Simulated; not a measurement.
A plane-wave DFT run (scalar-relativistic PAW potentials unless the input names others): input and command.

```yaml
crystal:
  lattice:
    - [3.9060884189, 0.0, 0.0]
    - [0.0, 3.9060884189, 0.0]
    - [0.0, 0.0, 8.2837891341]
  atoms:
    - { symbol: Bi, position: [0.0212735827, 0.5212735827, 0.1513392079] }
    - { symbol: Bi, position: [0.5212735827, 0.0212735827, 0.8486607921] }
    - { symbol: Br, position: [-0.0543080472, 0.4456919528, 0.6622628638] }
    - { symbol: Br, position: [0.4456919528, -0.0543080472, 0.3377371362] }
    - { symbol: O, position: [-0.0066461407, -0.0066461407, 0.0] }
    - { symbol: O, position: [0.4933538593, 0.4933538593, 0.0] }
basis:
  ecutwfc: 420
kpoints:
  mp_grid: { grid: [8, 8, 4] }
hamiltonian:
  xc: pbesol
scf:
  max_iter: 60
output:
  forces: true
  eigenvalues: true
  stress: true
```

```bash
dft run input.yaml --threads 2 --pin off --max-ram 5120MiB --backend cpu --events-out ev --progress --plain --runs-dir out
```

Question: What will the program do with this input?

Answer: The program refuses it, because of no occupation method (scf.occupations: {"method": "gaussian", "width": 0.05} → not typed). With the sound run's settings it is accepted.

Abridged log:
```
Error: YAML parse error: `scf.occupations.method` is required: fixed only where the cell keeps a band gap throughout the run, explicit beside scf.occupations.values (under evaluate: without them), else a smearing such as fermi_dirac (scf.occupations.width is optional; its entry in the input reference gives the default)
```